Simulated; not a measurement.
# Does relaxation matter for the field gradients of In2O3 with an O vacancy?

Start: a supercell of In2O3 (corundum type, R-3c) built from a structure deposited in the COD, with all atoms left at the host's positions.

Space group C2 (No. 5); a = 11.5636, b = 10.9740, c = 7.9710 Å, β = 94.13°.

```csv
site,Wyckoff,site symmetry,x,y,z
In1,4c,1,0.3573,0.0000,0.3927
In2,4c,1,0.8573,0.0000,0.3927
In3,4c,1,0.6073,0.2500,0.8927
In4,4c,1,0.6073,0.7500,0.8927
In9,4c,1,0.6427,0.0000,0.1073
In10,4c,1,0.1427,0.0000,0.1073
In11,4c,1,0.3927,0.7500,0.6073
In12,4c,1,0.3927,0.2500,0.6073
O17,2a,2,0.5000,0.6010,0.0000
O18,4c,1,0.2500,0.8510,0.5000
O20,4c,1,0.6755,0.0745,0.3510
O21,4c,1,0.1755,0.0745,0.3510
O22,4c,1,0.4255,0.8245,0.8510
O23,4c,1,0.4255,0.3245,0.8510
O28,2b,2,0.5000,0.8990,0.5000
O29,2b,2,0.5000,0.3990,0.5000
O30,4c,1,0.7500,0.1490,0.0000
O32,4c,1,0.3245,0.9255,0.1490
O33,4c,1,0.8245,0.9255,0.1490
O34,4c,1,0.5745,0.1755,0.6490
O35,4c,1,0.5745,0.6755,0.6490
```

One atom of each set is listed; the run and its k-mesh use a cell of 39 atoms with edges of 7.97, 7.97, 7.97 Å.

Method: Kohn–Sham DFT, PBE, plane waves and PAW, scalar-relativistic, 420 eV cutoff, Γ-centred 3×3×3 k-points, Fermi–Dirac smearing 0.01 eV, cell charge +2.

The largest force at the start is 1.8 eV/Å. Relaxing the ions at fixed cell moves them by 0.178 Å at most (atom 14, In) and 0.083 Å rms.

| site | moved (Å) | first shell before | first shell after | V_zz before (10²¹ V/m²) | η before |
| --- | --- | --- | --- | --- | --- |
| In2 | 0.081 | 6 O at 2.12–2.26 Å | 6 O at 2.11–2.28 Å | 5.09 | 0.18 |
| In3 | 0.146 | 5 O at 2.12–2.26 Å | 5 O at 2.06–2.24 Å | 10.84 | 0.21 |
| In4 | 0.027 | 6 O at 2.12–2.26 Å | 6 O at 2.11–2.30 Å | 4.72 | 0.63 |
| In9 | 0.178 | 5 O at 2.12–2.26 Å | 5 O at 2.08–2.20 Å | 17.81 | 0.32 |
| In10 | 0.086 | 6 O at 2.12–2.26 Å | 6 O at 2.09–2.36 Å | 5.33 | 0.52 |
| In12 | 0.031 | 6 O at 2.12–2.26 Å | 6 O at 2.11–2.32 Å | 5.13 | 0.40 |
| O22 | 0.040 | 4 In at 2.12–2.26 Å | 4 In at 2.09–2.30 Å | 5.26 | 0.83 |
| O23 | 0.138 | 4 In at 2.12–2.26 Å | 4 In at 2.15–2.24 Å | -5.72 | 0.64 |
| O30 | 0.083 | 4 In at 2.12–2.26 Å | 4 In at 2.10–2.36 Å | 6.88 | 0.81 |
| O32 | 0.055 | 4 In at 2.12–2.26 Å | 4 In at 2.13–2.29 Å | -2.94 | 0.58 |

(1) How do the gradients change?

Results:

(1) 

```csv
site,V_zz after,η after,change of V_zz
In2,3.86,0.96,-1.23
In3,12.21,0.12,+1.37
In4,5.80,0.80,+1.08
In9,17.42,0.26,-0.39
In10,8.49,0.59,+3.16
In12,6.24,0.72,+1.11
O22,-4.59,0.88,–
O23,-4.86,0.36,+0.86
O30,-5.94,0.62,–
O32,-3.08,0.55,-0.14
```

The largest change of V_zz along a kept axis is on In10, from 5.33 to 8.49. In per cent, |V_zz| changes by -24 to +59 on In, -15 to +5 on O (all sites that start above 0.5, bar those whose gradient vanishes or changes sign or whose main axis turns by over 40°). Where |V_zz| stays above 0.1 and the axes keep their order, η moves most on In2, from 0.18 to 0.96. On O30, O22 the largest principal value lies along another axis in the second run, so the two V_zz can't be compared directly. The table leaves out 11 of the 21 sites, with |V_zz| up to 6.19; their tensors move by 2.35 at most along any direction. The statements above cover all sites. The host's own positions weren't relaxed first, so part of the change far from the defect can be the host's relaxation.

The defect repeats with the cell of 39 atoms, so it feels its images: sites between two images don't show the values beside a lone defect, and zeros or small values of η there can come from the images' arrangement. In and O carry a gradient in the pure host already, so the values there aren't the defect's effect alone. A uniform background compensates the cell's charge. Without spin–orbit coupling (the program notes it for In) the gradients can shift by some per cent, and by up to a factor of two, as the program warns.
Before: The cell keeps the host's lattice, where the PBE pressure is 9 GPa (in a charged cell this depends on the convention for the mean potential). The neighbours have not yet relaxed around the defect (largest force 1.8 eV/Å), so a real crystal will differ.
After: The cell keeps the host's lattice, where the PBE pressure is 10 GPa (in a charged cell this depends on the convention for the mean potential).

Of two timed runs behind this (inputs of 39 atoms), the shorter took 2.4 min of wall time and the longer 7.5 min, on one thread of Intel Xeon Platinum 8488C (Sapphire Rapids). Launch command: `dft run input.yaml --threads 1 --pin off --max-ram 3072MiB --backend cpu --events-out ev --progress --plain --runs-dir out`. The machines were shared, and the program was a development build.
